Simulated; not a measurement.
# MnH2Cl2O: the cost of one run

Program: an electronic-structure code. Level of theory: DFT, PAW plane waves, r2scan+U. These are calculated values, not measurements.

**1. Starting point**

The structure is orthorhombic, space group Pnma (No. 62). Conventional cell: a = 9.034 Å, b = 3.687 Å, c = 11.536 Å, α = 90.00°, β = 90.00°, γ = 90.00°. Mn (site symmetry m) is surrounded by 1 O at 2.08 Å and 5 Cl at 2.50 to 2.59 Å. Around H (site symmetry m) lie 1 O at 0.96 Å. Around Cl (site symmetry m) lie 2 H at 2.33 to 2.34 Å and 2 Mn at 2.50 Å. Cl (site symmetry m) is surrounded by 3 Mn at 2.57 to 2.59 Å. Around O (site symmetry m) lie 2 H at 0.96 Å.

As a file:

```cif
data_structure
_symmetry_space_group_name_H-M 'P 1'
_symmetry_Int_Tables_number 1
_cell_length_a 9.0345
_cell_length_b 3.6872
_cell_length_c 11.5356
_cell_angle_alpha 90.000
_cell_angle_beta 90.000
_cell_angle_gamma 90.000
_cell_volume 384.28
loop_
_atom_site_label
_atom_site_type_symbol
_atom_site_fract_x
_atom_site_fract_y
_atom_site_fract_z
_atom_site_occupancy
Mn1 Mn 0.18315 0.25000 0.48155 1
Mn2 Mn 0.31685 0.75000 0.98155 1
Mn3 Mn 0.68315 0.25000 0.01845 1
Mn4 Mn 0.81685 0.75000 0.51845 1
H1 H 0.31520 0.25000 0.26620 1
H2 H 0.18480 0.75000 0.76620 1
H3 H 0.81520 0.25000 0.23380 1
H4 H 0.68480 0.75000 0.73380 1
H5 H 0.44370 0.25000 0.35070 1
H6 H 0.05630 0.75000 0.85070 1
H7 H 0.94370 0.25000 0.14930 1
H8 H 0.55630 0.75000 0.64930 1
Cl1 Cl 0.31060 0.75000 0.58850 1
Cl2 Cl 0.18940 0.25000 0.08850 1
Cl3 Cl 0.81060 0.75000 0.91150 1
Cl4 Cl 0.68940 0.25000 0.41150 1
Cl5 Cl 0.03450 0.75000 0.37450 1
Cl6 Cl 0.46550 0.25000 0.87450 1
Cl7 Cl 0.53450 0.75000 0.12550 1
Cl8 Cl 0.96550 0.25000 0.62550 1
O1 O 0.33770 0.25000 0.34740 1
O2 O 0.16230 0.75000 0.84740 1
O3 O 0.83770 0.25000 0.15260 1
O4 O 0.66230 0.75000 0.65260 1
```

**2. A run**

input.yaml

```yaml
crystal:
  lattice:
    - [9.0345, 0.0, 0.0]
    - [0.0, 3.68721, 0.0]
    - [0.0, 0.0, 11.5356]
  atoms:
    - { symbol: Mn, position: [0.18315, 0.25, 0.48155], spin: 4.5 }
    - { symbol: Mn, position: [0.31685, 0.75, 0.98155], spin: 4.5 }
    - { symbol: Mn, position: [0.68315, 0.25, 0.01845], spin: 4.5 }
    - { symbol: Mn, position: [0.81685, 0.75, 0.51845], spin: 4.5 }
    - { symbol: H, position: [0.3152, 0.25, 0.2662] }
    - { symbol: H, position: [0.1848, 0.75, 0.7662] }
    - { symbol: H, position: [0.8152, 0.25, 0.2338] }
    - { symbol: H, position: [0.6848, 0.75, 0.7338] }
    - { symbol: H, position: [0.4437, 0.25, 0.3507] }
    - { symbol: H, position: [0.0563, 0.75, 0.8507] }
    - { symbol: H, position: [0.9437, 0.25, 0.1493] }
    - { symbol: H, position: [0.5563, 0.75, 0.6493] }
    - { symbol: Cl, position: [0.3106, 0.75, 0.5885] }
    - { symbol: Cl, position: [0.1894, 0.25, 0.0885] }
    - { symbol: Cl, position: [0.8106, 0.75, 0.9115] }
    - { symbol: Cl, position: [0.6894, 0.25, 0.4115] }
    - { symbol: Cl, position: [0.0345, 0.75, 0.3745] }
    - { symbol: Cl, position: [0.4655, 0.25, 0.8745] }
    - { symbol: Cl, position: [0.5345, 0.75, 0.1255] }
    - { symbol: Cl, position: [0.9655, 0.25, 0.6255] }
    - { symbol: O, position: [0.3377, 0.25, 0.3474] }
    - { symbol: O, position: [0.1623, 0.75, 0.8474] }
    - { symbol: O, position: [0.8377, 0.25, 0.1526] }
    - { symbol: O, position: [0.6623, 0.75, 0.6526] }
  symmetry: { tolerance: 0.0003 }
hamiltonian:
  xc: r2scan
  pseudopotentials: { kind: paw, paw: { folder: soft_1 } }
  hubbard: { sites: [{ species: Mn, l: d, u_eff: 2.7 }] }
basis:
  ecutwfc: 500
magnetization:
  spin_polarized: true
scf:
  occupations: { method: fermi_dirac, width: 0.05 }
kpoints:
  mp_grid: { grid: [3, 7, 2], shift: [0, 0, 0] }
output:
  forces: true
  stress: true
  eigenvalues: true
```

Run with:

```bash
$ dft run input.yaml --threads 6 --pin off --max-ram 14336MiB --backend cpu --events-out ev --progress --plain --runs-dir out
```

**Question.** How long does this run take on 6 threads of AMD EPYC 9R45 (Zen 5), shared host, and how much memory does it need?

About 21 s, with a peak of 3.5 GiB.
